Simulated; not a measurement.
# MnPd (Pm-3m): notebook

One crystal, MnPd, is run at these levels: LDA, PBEsol; tasks: elastic constants, phonons.

Program: an electronic-structure code. These are calculated values, not measurements. Logs are shortened: lines on timing, memory, paths and dates and some standing lists are left out, and cuts for length are marked.

**1. Starting point**

It takes space group Pm-3m (No. 221, cubic). Conventional cell: a = 3.110 Å, b = 3.110 Å, c = 3.110 Å, α = 90.00°, β = 90.00°, γ = 90.00°. Around Pd (site symmetry m-3m) lie 8 Mn at 2.69 Å. Mn (site symmetry m-3m) has 8 Pd at 2.69 Å as nearest neighbours.

The cell comes from a database or a generator and needn't be the stable form of this composition.

**2. Elastic constants, LDA, collinear spin, ferromagnetic start**

Contents of input.yaml:

```yaml
crystal:
  lattice:
    - [3.11012508, 0.0, 0.0]
    - [0.0, 3.11012508, 0.0]
    - [0.0, 0.0, 3.11012508]
  atoms:
    - { symbol: Pd, position: [0.5, 0.5, 0.5] }
    - { symbol: Mn, position: [0.0, 0.0, 0.0], spin: 4.0 }
hamiltonian:
  xc: lda
  pseudopotentials: { kind: paw }
magnetization:
  spin_polarized: true
kpoints:
  mp_grid: { grid: [7, 7, 7] }
scf:
  occupations: { method: fermi_dirac, width: 0.05 }
output:
  forces: true
  stress: true
elastic:
  mode: relaxed_ion
  stencil: two_point
```

Potentials or basis: built-in PAW.

Command:

```sh
> dft run input.yaml --threads 2 --pin off --max-ram 5632MiB --backend cpu --events-out ev --progress --plain --runs-dir out
```

The log of the run:

```text
Warning: RAYON_NUM_THREADS=2 ignored (pool sized by the plan → 2); use --threads N
Engine: dft, aarch64-unknown-linux-gnu
Pseudopotentials: kind: paw
Pseudopotential: Pd, paw, valence charge 18, recommended cutoff 420 eV (normal), Pd.paw
Pseudopotential: Mn, paw, valence charge 15, recommended cutoff 420 eV (normal), Mn.paw
Functional definition: SPW92
  exchange = slater_x
  correlation = pw_c
Crystal: 2 atoms, lattice volume = 30.084 Å³
Basis set: ecut = 420 eV, 619 PW (Γ)
Bands: 23, of which v1, the nominal top of the filled ones, is band 17 counted from 1 (16 counted from 0)
Symmetry: 48 space group operations
Space group: Pm-3m (ITA 221), of the structure as read, at distance tolerance 3.1e-5 Å
Magnetic group: BNS 221.92 (UNI 1594), of the structure as read, at distance tolerance 3.1e-5 Å
k-points: 20 of 343
Non-local potential: Pd, projectors of the file, l = 0: 2, l = 1: 2, l = 2: 2, l = 3: 1
Non-local potential: Mn, projectors of the file, l = 0: 3, l = 1: 2, l = 2: 3, l = 3: 1
PAW form: soft (Blöchl's): semilocal exchange-correlation on the pseudo side does not see the compensation charge
PAW frozen core: Pd, regenerated for the run's functional, and the local potential with it (the file was generated under x = pbe(κ = 0.804, μ = 0.2195149727645171), c = pbe(β = 0.06672455060314922))
PAW frozen core: Mn, regenerated for the run's functional, and the local potential with it (the file was generated under x = pbe(κ = 0.804, μ = 0.2195149727645171), c = pbe(β = 0.06672455060314922))
PAW one-centre angular grid: Pd, 590 points (default); XC on 64 Gauss nodes
PAW one-centre angular grid: Mn, 590 points (default); XC on 64 Gauss nodes
Initial density: superposition of atomic densities (chi_scale 0.1, normalization cell)
Starting moments: Σ|m| = 4 μB on 1 of 2 sites
Initial wavefunctions: pseudopotential atomic-orbital guess
Functional: x = slater, c = lda
SCF 1 converged in 12 iterations: F = -10685.567856 eV  dr2 = 1.04e-11
a single point of the input's cell can leave the moments in the input for a lower state (scf.lower_state_search): this run first made a single point of its cell. This run's own SCFs start from the density of the state that the single point found, with the moments in the input. The single point stayed on the moments in the input.
Initial density: read from a saved state, or passed on in memory by an earlier SCF of this step, an earlier step, the calling program or the single point that the run made first
Stability of the state it starts from, as read at its close in the collinear treatment: not read negative (Ritz values of 1 − χ₀K, real part plus size of imaginary part, from 0.78 to 1.0, by its mixing steps under the symmetry group of the SCF that read it); its run was given moments
Starting moments: Σ|m| = 4 μB on 1 of 2 sites; this step starts from the density that it was given
iter 1 solved again at ethr=4.34e-8 eV; its pass at ethr=3.10e-3 eV (dr2=1.43e-5 eV) is discarded
SCF iter   1: F=—  HF=-10685.567853 eV  |F-HF|=—  |Δ(HF+E_count)|=         —  Δρ=6.17e-7 (↑6.17e-7 ↓3.43e-7)  dr2=1.55e-10  dr2_m=2.68e-11  M=4.492 μB ∫|m|=4.515 μB  β_m=0.65  ethr=4.34e-8  ⟨swp⟩=3.0  Hψ=6289  notcnv=0
eigensolver tolerance schedule: the retry pair's looser diagonalisation over-reported the residual by 92359.70 of it (diagonalisation noise at an unbounded share of the residual, at the tolerance the schedule requests for it); recorded, not acted on — ethr = c·dr2/N_el stays at c = 1.0e-1
preconditioner: auto → none  [metal: Δε(μ)=0.055 eV  Ē_g=8.764 eV  σ=0.050 eV  W_gap=0.26  n_scr=0 (ndim 8)  ℏωp=27.9 eV  f_vac=0.000  D(μ)=2.29/eV (n_scr^D=26)]
SCF iter   2: F=—  HF=-10685.567856 eV  |F-HF|=—  |Δ(HF+E_count)|=   2.55e-6  Δρ=1.14e-6 (↑1.14e-6 ↓3.84e-7)  dr2=5.12e-10  dr2_m=6.70e-11  M=4.492 μB ∫|m|=4.515 μB  β_m=0.30  ethr=4.70e-13 (applied; sched 1.00e-12)  ⟨swp⟩=3.0  Hψ=2013  notcnv=0
SCF iter   3: F=—  HF=-10685.567856 eV  |F-HF|=—  |Δ(HF+E_count)|=  1.16e-10  Δρ=3.44e-7 (↑3.44e-7 ↓1.92e-7)  dr2=5.83e-11  dr2_m=5.81e-12  M=4.492 μB ∫|m|=4.515 μB  β_m=0.48  ethr=1.00e-12  ⟨swp⟩=2.2  Hψ=1343  notcnv=0
SCF iter   4: F=—  HF=-10685.567856 eV  |F-HF|=—  |Δ(HF+E_count)|=  1.09e-11  Δρ=1.17e-7 (↑7.53e-8 ↓1.17e-7)  dr2=6.83e-12  dr2_m=9.25e-13  M=4.492 μB ∫|m|=4.515 μB  β_m=0.74  ethr=1.77e-13 (applied; sched 1.00e-12)  ⟨swp⟩=1.6  Hψ=1066  notcnv=0
SCF iter   5: F=—  HF=-10685.567856 eV  |F-HF|=—  |Δ(HF+E_count)|=  3.64e-12  Δρ=7.63e-8 (↑7.63e-8 ↓5.02e-8)  dr2=2.74e-12  dr2_m=1.70e-13  M=4.492 μB ∫|m|=4.515 μB  β_m=0.63  ethr=2.07e-14 (applied; sched 1.00e-12)  ⟨swp⟩=2.0  Hψ=1248  notcnv=0
SCF iter   6: F=—  HF=-10685.567856 eV  |F-HF|=—  |Δ(HF+E_count)|=    0.00e0  Δρ=1.27e-8 (↑1.03e-8 ↓1.27e-8)  dr2=8.69e-14  dr2_m=5.45e-15  M=4.492 μB ∫|m|=4.515 μB  β_m=0.82  ethr=8.31e-15 (applied; sched 1.00e-12)  ⟨swp⟩=2.2  Hψ=1330  notcnv=0
SCF iter   7: F=—  HF=-10685.567856 eV  |F-HF|=—  |Δ(HF+E_count)|=    0.00e0  Δρ=1.40e-8 (↑1.40e-8 ↓1.02e-8)  dr2=1.26e-13  dr2_m=5.70e-15  M=4.492 μB ∫|m|=4.515 μB  β_m=0.91  ethr=3.03e-16 (applied; sched 1.00e-12)  ⟨swp⟩=1.5  Hψ=1184  notcnv=0
SCF iter   8: F=—  HF=-10685.567856 eV  |F-HF|=—  |Δ(HF+E_count)|=    0.00e0  Δρ=4.59e-9 (↑4.59e-9 ↓3.82e-9)  dr2=1.85e-14  dr2_m=6.21e-16  M=4.492 μB ∫|m|=4.515 μB  β_m=0.94  ethr=3.81e-16 (applied; sched 1.00e-12)  ⟨swp⟩=2.0  Hψ=1451  notcnv=0
SCF iter   9: F=-10685.567856 eV  HF=-10685.567856 eV  |F-HF|=0.00e0  |Δ(HF+E_count)|=    0.00e0  Δρ=2.26e-9 (↑1.02e-9 ↓2.26e-9)  dr2=3.75e-15  dr2_m=2.16e-16  M=4.492 μB ∫|m|=4.515 μB  ethr=1.00e-12  ⟨swp⟩=2.0  Hψ=2580  notcnv=0
SCF 2 converged in 9 iterations: F = -10685.567856 eV  dr2 = 3.75e-15
Crystal: 2 atoms, lattice volume = 30.024 Å³
Basis set: ecut = 420 eV, 603 PW (Γ)
[... 50 lines left out ...]
SCF iter   6: F=—  HF=-10685.567829 eV  |F-HF|=—  |Δ(HF+E_count)|=  1.36e-10  Δρ=3.29e-7 (↑3.29e-7 ↓1.96e-7)  dr2=5.35e-11  dr2_m=5.00e-12  M=4.492 μB ∫|m|=4.515 μB  β_m=0.58  ethr=5.98e-14 (applied; sched 1.00e-12)  ⟨swp⟩=2.0  Hψ=4985  notcnv=0  defer=96
SCF iter   7: F=-10685.567829 eV  HF=-10685.567829 eV  |F-HF|=3.64e-12  |Δ(HF+E_count)|=  1.09e-11  Δρ=9.96e-9 (↑9.96e-9 ↓8.21e-9)  dr2=7.80e-15  dr2_m=2.07e-14  M=4.492 μB ∫|m|=4.515 μB  ethr=1.00e-12  ⟨swp⟩=3.8  Hψ=11825  notcnv=0
SCF 6 converged in 7 iterations: F = -10685.567829 eV  dr2 = 7.80e-15
SCF converged after 9 iterations
Magnetization: 4.4919 μB (18.7460 up, 14.2540 down)
Absolute magnetization: 4.5147 μB (∫|ρ↑−ρ↓|, with the PAW one-centre terms)
Spin contamination: 0.0547 ħ² per cell (⟨S²⟩ above its minimum at these occupations)
Per-site moments (μB) at R_I (Å): [(0.4163083549832643, 1.1110470228936828), (3.8827354985413396, 1.1110470228936828)]
Free energy (F): -10685.567856 eV
Harris-Foulkes:  -10685.567856 eV  (|F-HF|=0.00e0)
Internal energy: -10685.549887 eV  (E = F + TS)
E sigma→0 (E₀):  -10685.558872 eV
Entropy (-TS):   -0.017968 eV (-8.984 meV/atom)
Fermi energy:    16.959879 eV
--- Per-component energies (eV) ---
  E_band       = -406.847112
  E_kinetic    = 813.903826
  E_local      = -3733.278400  (includes V_loc(G=0)·N_el)
  E_nonlocal   = 474.863972
  E_hartree    = 1513.953763
  E_xc         = -278.741352
  E_vxc        = -354.241055  (∫ρ·V_xc dr)
  E_paw        = -4868.870523  (= ΣΔE_a)
  E_vpaw       = -636.003179  (= ΣTr[D̂ρ^β])
  E_aug_tail   = 0.000193  (compensation charges beyond the density's cutoff)
  E_ewald      = -4608.446054
  E_core_change = 1.064687  (= ΣΔE_core)
  E_smearing   = -0.017968  (= −TS)
  E_closure    = -0.000000  (closes the sum)
  Σ components = -10685.567856   (vs F -10685.567856, Δ=0.00e0)
--- Forces (eV/Å), atoms counted from 1 ---
  atom   1  Pd     0.00000000     0.00000000     0.00000000
  atom   2  Mn    -0.00000000    -0.00000000     0.00000000
  max |Σ_I F_I| component: 4.25e-29 eV/Å
--- Stress (GPa, compression-positive) ---
      -10.938965       0.000000       0.000000
        0.000000     -10.938965       0.000000
        0.000000       0.000000     -10.938965
  P = ⅓ Tr σ = -10.9390 GPa (-109.390 kbar)
--- Band table (eV; the first three rows and the last of 40) ---
  k-point 0 ↑: bands = ["-67.8272", "-63.4907", "-33.5964", "-33.5964", "-33.5964", "-32.5583", "-32.5583", "-32.5583", "8.7909", "11.5289", "11.5289", "13.6646", "13.6646", "13.6646", "15.2142", "15.2142", "16.1695", "16.1695", "16.1695", "24.3884", "24.3884", "24.3884", "31.0947"]
  k-point 1 ↑: bands = ["-67.8266", "-63.4903", "-33.6047", "-33.5932", "-33.5932", "-32.5677", "-32.5603", "-32.5603", "9.1549", "11.6828", "11.7180", "13.6543", "13.6543", "13.7744", "15.0311", "15.2844", "15.8347", "15.8347", "16.0393", "22.5722", "25.1479", "25.1479", "30.9766"]
  k-point 2 ↑: bands = ["-67.8250", "-63.4894", "-33.6234", "-33.5861", "-33.5861", "-32.5889", "-32.5649", "-32.5649", "10.1573", "12.1128", "12.1441", "13.6603", "13.6603", "14.0834", "14.5332", "15.1596", "15.1596", "15.4804", "15.6848", "19.6115", "27.0758", "27.0758", "30.6841"]
  k-point 19 ↓: bands = ["-67.4866", "-59.4121", "-33.2967", "-33.2960", "-33.2960", "-28.6416", "-28.6416", "-28.6407", "12.6751", "12.8065", "12.8065", "15.1564", "15.1564", "15.7876", "16.5542", "16.5542", "19.1453", "19.1453", "22.6800", "24.3606", "24.3606", "24.8080", "26.0025"]
--- Elastic constants: 2 strain directions × 2 members + reference (group order 48) ---
  dense FFT box of the reference and of every strained cell: 24×24×24
  strains applied: 11, 23; error gains: componentwise 1.00 (the most a stress slope's error grows in a printed constant), spectral 1.73 (1 for all six strains in a standard setting)
  C = ∂σ_k/∂η_j (tension-positive GPa; Voigt order 11 22 33 23 13 12):
        23.069    154.548    154.548     -0.000     -0.000     -0.000
       154.548     23.069    154.548     -0.000     -0.000     -0.000
       154.548    154.548     23.069     -0.000     -0.000     -0.000
         0.000      0.000      0.000     71.962     -0.000     -0.000
         0.000      0.000     -0.000      0.000     71.962      0.000
         0.000     -0.000     -0.000      0.000      0.000     71.962
  reference stress σ⁰ (GPa):     10.939     10.939     10.939     -0.000     -0.000     -0.000
  C* (energy form; C + prestress term) asymmetry max|C*_kj − C*_jk| = 5.684e-14 GPa — a small one proves nothing (zero by symmetry where the batch's group is 432, −43m or m−3m); a large one is finite-difference/SCF noise where every solve meets its electron count
  moduli (Voigt/Reuss/Hill, GPa): K = 110.72/110.72/110.72   G = 16.88/443.82/230.35   E = 408.07   ν = -0.114
  mechanically stable: NO (min eigenvalue of sym C = -131.48 GPa)
  strain η (Voigt 11):  stress-route row diagonal C_11 = 23.07 GPa, energy-path curvature d²(F+E_count+ΔE)/dδ²/Ω₀ = 22.91 GPa
         δ    σ_11 (GPa)             F (eV)   n_scf  n_hpsi   n_pw
    -2.000e-3      10.8864      -10685.5719477      10   37880    603   relax 0 steps, max|allowed force component| 1.89e-29 eV/Å
     2.000e-3      10.9786      -10685.5637432       8   28739    619   relax 0 steps, max|allowed force component| 1.87e-29 eV/Å
  strain η (Voigt 23):  stress-route row diagonal C_44 = 71.96 GPa, energy-path curvature d²(F+E_count+ΔE)/dδ²/Ω₀ = 66.44 GPa
         δ    σ_23 (GPa)             F (eV)   n_scf  n_hpsi   n_pw
    -2.000e-3      -0.1439      -10685.5678288       9   54498    607   relax 0 steps, max|allowed force component| 3.94e-31 eV/Å
     2.000e-3       0.1439      -10685.5678288       7   47410    607   relax 0 steps, max|allowed force component| 1.30e-29 eV/Å
```

It took 12 s on 2 threads of Arm Neoverse V1, shared host; peak memory 0.37 GiB.

What came out:

```yaml
Free_energy: -10685.5679 eV
Pressure: -10.9 GPa
Band_gap_on_the_k_mesh: none (metal or under the smearing width)
Net_moment: 4.49 μB per cell
Absolute_moment: 4.51 μB per cell
Site_moments: Pd +0.42; Mn +3.88 μB
Elastic_constants_C11_C12_C44: 23, 155, 72 GPa
Voigt_bulk_modulus: 111 GPa
```

Levels at points of the mesh, in eV from the Fermi level:
Spin up:
```tsv
k point	band 15	band 16	band 17	band 18	band 19	band 20	band 21	band 22	band 23
(0.00, 0.00, 0.00)	-1.75	-1.75	-0.79	-0.79	-0.79	7.43	7.43	7.43	14.13
```
Spin down:
| k point | band 10 | band 11 | band 12 | band 13 | band 14 | band 15 | band 16 | band 17 | band 18 | band 19 |
| --- | --- | --- | --- | --- | --- | --- | --- | --- | --- | --- |
| (0.00, 0.00, 0.00) | -4.65 | -4.65 | -2.44 | -2.44 | -2.44 | 0.99 | 0.99 | 2.14 | 2.14 | 2.14 |

Elastic tensor in Voigt notation (GPa, in the Cartesian axes of the cell as first typed):
```
 23 155 155   0   0   0
155  23 155   0   0   0
155 155  23   0   0   0
  0   0   0  72   0   0
  0   0   0   0  72   0
  0   0   0   0   0  72
```

Caveat: the cell is more than 3 GPa from zero pressure, which shifts response properties; the elastic tensor has a negative eigenvalue, so either the cell is unstable as it stands or the mesh is too thin; the PAW data sets come from PBE, with cores solved anew for the run's functional, which leaves a small shift of forces and pressure.

**3. Phonons, PBEsol, collinear spin, ferromagnetic start**

input.yaml: that of step 2 with these lines changed.

```diff
@@ -9,3 +9,3 @@
 hamiltonian:
-  xc: lda
+  xc: pbesol
   pseudopotentials: { kind: paw }
@@ -17,7 +17,3 @@
   occupations: { method: fermi_dirac, width: 0.05 }
-output:
-  forces: true
-  stress: true
-elastic:
-  mode: relaxed_ion
-  stencil: two_point
+phonons:
+  method: dfpt
```

Potentials or basis: built-in PAW.

Command:

```sh
> dft run input.yaml --threads 2 --pin off --max-ram 5632MiB --backend cpu --events-out ev --progress --plain --runs-dir out
```

The log of the run:

```text
Warning: RAYON_NUM_THREADS=2 ignored (pool sized by the plan → 2); use --threads N
[... 4 set-up lines as earlier in the session ...]
Functional definition: PBEsol
  exchange = pbesol_x
  correlation = pbesol_c
Crystal: 2 atoms, lattice volume = 30.084 Å³
Basis set: ecut = 420 eV, 619 PW (Γ), exchange–correlation on 48×48×48 points (8 copies of the dense FFT grid, shifted against one another)
Bands: 23, of which v1, the nominal top of the filled ones, is band 17 counted from 1 (16 counted from 0)
[... 2 set-up lines as earlier in the session ...]
Magnetic group: BNS 221.92 (UNI 1594), of the structure as read, at distance tolerance 3.1e-5 Å
k-points: 20 of 343
[... 4 set-up lines as earlier in the session ...]
[... 34 lines left out ...]
Entropy (-TS):   -0.014926 eV (-7.463 meV/atom)
Fermi energy:    17.238197 eV
--- Per-component energies (eV) ---
  E_band       = -402.466762
  E_kinetic    = 813.600832
  E_local      = -3725.963187  (includes V_loc(G=0)·N_el)
  E_nonlocal   = 468.780467
  E_hartree    = 1514.124549
  E_xc         = -278.825363
  E_vxc        = -353.943427  (∫ρ·V_xc dr)
  E_paw        = -4959.233739  (= ΣΔE_a)
  E_vpaw       = -633.190687  (= ΣTr[D̂ρ^β])
  E_aug_tail   = 0.000201  (compensation charges beyond the density's cutoff)
  E_ewald      = -4608.446054
  E_core_change = 0.472174  (= ΣΔE_core)
  E_smearing   = -0.014926  (= −TS)
  E_closure    = -0.000000  (closes the sum)
  Σ components = -10775.505045   (vs F -10775.505045, Δ=0.00e0)
--- Band table (eV; the first three rows and the last of 80) ---
  k-point 0 ↑: bands = ["-67.6864", "-63.8038", "-33.4235", "-33.4235", "-33.4235", "-32.6362", "-32.6362", "-32.6362", "8.9957", "11.7133", "11.7133", "13.8607", "13.8607", "13.8607", "15.3518", "15.3518", "16.3305", "16.3305", "16.3305", "24.6173", "24.6173", "24.6173", "31.2015"]
  k-point 1 ↑: bands = ["-67.6857", "-63.8034", "-33.4310", "-33.4196", "-33.4196", "-32.6462", "-32.6389", "-32.6389", "9.3596", "11.8684", "11.9016", "13.8531", "13.8531", "13.9709", "15.1682", "15.4224", "15.9950", "15.9950", "16.2003", "22.7889", "25.3751", "25.3751", "31.0828"]
  k-point 2 ↑: bands = ["-67.6842", "-63.8026", "-33.4478", "-33.4108", "-33.4108", "-32.6689", "-32.6451", "-32.6451", "10.3622", "12.3039", "12.3239", "13.8690", "13.8690", "14.2825", "14.6666", "15.3133", "15.3133", "15.6213", "15.8439", "19.8173", "27.3013", "27.3013", "30.7896"]
  k-point 39 ↓: bands = ["-67.3319", "-59.5447", "-33.1052", "-33.1045", "-33.1045", "-28.5072", "-28.5072", "-28.5063", "12.8773", "13.0063", "13.0063", "15.4047", "15.4047", "16.0658", "16.8515", "16.8515", "19.5905", "19.5905", "22.9286", "24.5618", "24.5618", "25.1492", "26.3684"]
--- Phonons (Γ-DFPT): 2 representative perturbations + reference, on 40 of 343 k-points (Σ response iterations 6) ---
  k mesh reduced under 8 symmetry operations, with k and −k counted as one. Each operation leaves every solved perturbation unchanged. A smaller set is not used because it would not reduce the number of displacements times k-points to solve
  ASR residual: 2.094e-4 → 0.000e0 eV/Å²; symmetrization residual: 7.582e-6 eV/Å²
  ASR residual per site (eV/Å²): 1.62e-4 2.09e-4
  Γ frequencies (cm⁻¹): 0.00 0.00 0.00 194.91 194.91 194.91
  non-analytic LO–TO correction: not included (Born effective charges unavailable; polar crystals: no LO–TO splitting at Γ)
```

second_order_force_constants.tsv:

```text
# format = dft-second-order-force-constants/2
# a1_ang = 3.11012508e0 0e0 0e0
# a2_ang = 0e0 3.11012508e0 0e0
[... 68 lines left out ...]
0	0	0	0	0	0	5.061817346151429e0	3.6156124822629693e-31	2.629536350736706e-31	3.6156124822629693e-31	5.061817346151429e0	-0e0	2.629536350736706e-31	-0e0	5.061817346151429e0
0	1	0	0	0	1	-5.061817346151429e0	-3.6156124822629693e-31	-2.629536350736706e-31	-3.6156124822629693e-31	-5.061817346151429e0	0e0	-2.629536350736706e-31	0e0	-5.061817346151429e0
1	0	0	0	0	0	-5.061817346151429e0	-3.6156124822629693e-31	-2.629536350736706e-31	-3.6156124822629693e-31	-5.061817346151429e0	0e0	-2.629536350736706e-31	0e0	-5.061817346151429e0
1	1	0	0	0	1	5.061817346151429e0	3.6156124822629693e-31	2.629536350736706e-31	3.6156124822629693e-31	5.061817346151429e0	-0e0	2.629536350736706e-31	-0e0	5.061817346151429e0
```

Run time: 11 s. Hardware: 2 threads of Arm Neoverse V1, shared host; peak memory 0.48 GiB.

Results:

| Item | Value |
| --- | --- |
| Free energy | -10775.5050 eV |
| Band gap on the k mesh | none (metal or under the smearing width) |
| Net moment | 4.53 μB per cell |
| Absolute moment | 4.57 μB per cell |
| Site moments | Pd +0.41; Mn +3.95 μB |
| Highest phonon frequency at Γ | 195 cm⁻¹ |

Phonon frequencies in cm⁻¹ (negative: imaginary):
```tsv
q point	frequencies
(0.000, 0.000, 0.000)	0 0 0 195 195 195
```

Caveat: the PAW data sets come from PBE, with cores solved anew for the run's functional, which leaves a small shift of forces and pressure.
